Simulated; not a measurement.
A plane-wave DFT run (scalar-relativistic PAW potentials unless the input names others): input and command.

```yaml
crystal:
  lattice:
    - [3.9364035669, 0.0, 0.0]
    - [0.0, 3.9364035669, 0.0098410089]
    - [0.0, 0.0098410089, 3.9364035669]
  atoms:
    - { symbol: Sr, position: [0.0, 0.0, 0.0] }
    - { symbol: Ti, position: [0.5, 0.5, 0.5] }
    - { symbol: O, position: [0.0, 0.5, 0.5] }
    - { symbol: O, position: [0.5, 0.0, 0.5] }
    - { symbol: O, position: [0.5, 0.5, 0.0] }
basis:
  ecutwfc: 420
kpoints:
  mp_grid: { grid: [8, 8, 8] }
hamiltonian:
  xc: pbe
scf:
  occupations: { method: gaussian, width: 0.05 }
  mixing: { algorithm: broyden, beta: 0.95, ndim: 1, preconditioner: none }
  max_iter: 100
output:
  forces: true
  eigenvalues: true
  stress: true
```

```bash
dft run input.yaml --threads 1 --pin off --max-ram 2560MiB --backend cpu --events-out ev --progress --plain --runs-dir out
```

Abridged log:
```
Basis set: ecut = 420 eV, 1213 PW (Γ), exchange–correlation on 54×54×54 points (8 copies of the dense FFT grid, shifted against one another)
Bands: 25, of which v1, the nominal top of the filled ones, is band 20 counted from 1 (19 counted from 0)
Symmetry: 8 space group operations
k-points: 105 of 512
SCF iter   1: F=—  HF=-7754.484598 eV  |F-HF|=—  |Δ(HF+E_count)|=         —  Δρ=2.00e-3  dr2=1.51e-3  ethr=1.77e-3  ⟨swp⟩=7.3  Hψ=13588  notcnv=0
SCF iter   2: F=—  HF=-7754.490036 eV  |F-HF|=—  |Δ(HF+E_count)|=   5.44e-3  Δρ=4.38e-3  dr2=1.48e-2  ethr=3.76e-6  ⟨swp⟩=2.9  Hψ=6437  notcnv=0  defer=98  κ⁻¹=1.0e0(r=1)
SCF iter   3: F=—  HF=-7754.487132 eV  |F-HF|=—  |Δ(HF+E_count)|=   2.90e-3  Δρ=6.93e-4  dr2=3.48e-4  ethr=3.76e-6  ⟨swp⟩=2.2  Hψ=5055  notcnv=0  defer=98  κ⁻¹=1.0e0(r=1)
SCF iter   4: F=—  HF=-7754.487172 eV  |F-HF|=—  |Δ(HF+E_count)|=   4.02e-5  Δρ=9.05e-4  dr2=4.52e-4  ethr=8.71e-7  ⟨swp⟩=2.9  Hψ=4890  notcnv=0  defer=99  κ⁻¹=1.0e0(r=1)
SCF iter   5: F=—  HF=-7754.487033 eV  |F-HF|=—  |Δ(HF+E_count)|=   1.39e-4  Δρ=3.52e-4  dr2=9.42e-5  ethr=8.71e-7  ⟨swp⟩=2.1  Hψ=4389  notcnv=0  defer=98  κ⁻¹=1.0e0(r=1)
SCF iter   6: F=—  HF=-7754.487238 eV  |F-HF|=—  |Δ(HF+E_count)|=   2.04e-4  Δρ=1.34e-3  dr2=1.20e-3  ethr=2.35e-7  ⟨swp⟩=2.5  Hψ=4747  notcnv=0  defer=96  κ⁻¹=1.0e0(r=1)
SCF iter   7: F=—  HF=-7754.487017 eV  |F-HF|=—  |Δ(HF+E_count)|=   2.21e-4  Δρ=1.10e-4  dr2=5.85e-6  ethr=2.35e-7  ⟨swp⟩=2.3  Hψ=4650  notcnv=0  defer=97  κ⁻¹=1.0e0(r=1)
SCF iter   8: F=—  HF=-7754.487019 eV  |F-HF|=—  |Δ(HF+E_count)|=   1.59e-6  Δρ=1.27e-4  dr2=1.05e-5  ethr=1.46e-8  ⟨swp⟩=2.0  Hψ=4620  notcnv=0  defer=96  κ⁻¹=1.0e0(r=1)
SCF iter   9: F=—  HF=-7754.487016 eV  |F-HF|=—  |Δ(HF+E_count)|=   3.01e-6  Δρ=7.69e-5  dr2=3.81e-6  ethr=1.46e-8  ⟨swp⟩=2.0  Hψ=4619  notcnv=0  defer=96  κ⁻¹=1.0e0(r=1)
SCF iter  10: F=—  HF=-7754.487018 eV  |F-HF|=—  |Δ(HF+E_count)|=   2.24e-6  Δρ=1.62e-4  dr2=1.44e-5  ethr=9.52e-9  ⟨swp⟩=2.4  Hψ=4631  notcnv=0  defer=97  κ⁻¹=1.0e0(r=1)
SCF iter  11: F=—  HF=-7754.487015 eV  |F-HF|=—  |Δ(HF+E_count)|=   2.83e-6  Δρ=2.28e-5  dr2=4.17e-7  ethr=9.52e-9  ⟨swp⟩=2.0  Hψ=4095  notcnv=0  defer=96  κ⁻¹=1.0e0(r=1)
SCF iter  12: F=—  HF=-7754.487015 eV  |F-HF|=—  |Δ(HF+E_count)|=   3.90e-7  Δρ=5.10e-5  dr2=2.17e-6  ethr=1.04e-9  ⟨swp⟩=2.0  Hψ=4621  notcnv=0  defer=96  κ⁻¹=1.0e0(r=1)
SCF iter  13: F=—  HF=-7754.487015 eV  |F-HF|=—  |Δ(HF+E_count)|=   4.82e-7  Δρ=1.62e-5  dr2=1.36e-7  ethr=1.04e-9  ⟨swp⟩=2.0  Hψ=4601  notcnv=0  defer=96  κ⁻¹=1.0e0(r=1)
SCF iter  14: F=—  HF=-7754.487015 eV  |F-HF|=—  |Δ(HF+E_count)|=   2.38e-8  Δρ=1.99e-5  dr2=1.89e-7  ethr=2.50e-10  ⟨swp⟩=9.3  Hψ=11497  notcnv=0  κ⁻¹=1.0e0(r=1)
SCF iter  15: F=-7754.487015 eV  HF=-7754.487015 eV  |F-HF|=3.62e-8  |Δ(HF+E_count)|=   4.53e-8  Δρ=6.82e-6  dr2=3.77e-8  ethr=2.50e-10  ⟨swp⟩=3.4  Hψ=10240  notcnv=0
SCF 1 converged in 15 iterations: F = -7754.487015 eV  dr2 = 3.77e-8
SCF converged after 15 iterations
Stability not checked: this state was not tested for a lower state beside it, because the mixer in use, unlike msr1, does not test its closes by its own steps (another_mixer; see scf.mixing.algorithm and scf.lower_state_search)
Free energy (F): -7754.487015 eV
Harris-Foulkes:  -7754.487015 eV  (|F-HF|=3.62e-8)
Internal energy: -7754.487015 eV  (E = F + TS)
E sigma→0 (E₀):  -7754.487015 eV
Fermi energy:    10.578067 eV
--- Forces (eV/Å), atoms counted from 1 ---
  atom   1  Sr     0.00000000     0.00000000     0.00000000
  atom   2  Ti     0.00000000     0.00000000     0.00000000
  atom   3  O      0.00000000     0.00000000     0.00000000
  atom   4  O      0.00000000     0.00000000     0.00000000
  atom   5  O      0.00000000     0.00000000     0.00000000
--- Stress (GPa, compression-positive) ---
        0.009555       0.000000       0.000000
        0.000000       0.010332      -0.549457
        0.000000      -0.549457       0.010332
  P = ⅓ Tr σ = 0.0101 GPa (0.101 kbar)
```

One setting here is unusual or wrong in general: mixing far too strong (scf.mixing: not typed → {"algorithm": "broyden", "beta": 0.95, "ndim": 1, "preconditioner": "none"}). For this cell it did little harm to the result: the run converged in 15 SCF iterations (reference: 6) with an energy at zero smearing within 0.01 meV/atom of the reference's, pressure 0.01 GPa, largest force 0.000 eV/Å, gap on the mesh 1.83 eV. A reference run from the same start on usual settings converged with pressure 0.01 GPa, largest force 0.000 eV/Å, gap on the mesh 1.83 eV.

Time: 15 s on 1 thread of Intel(R) Xeon(R) Platinum 8259CL CPU @ 2.50GHz (Skylake/Cascade Lake), on a shared host, peak memory 0.46 GiB.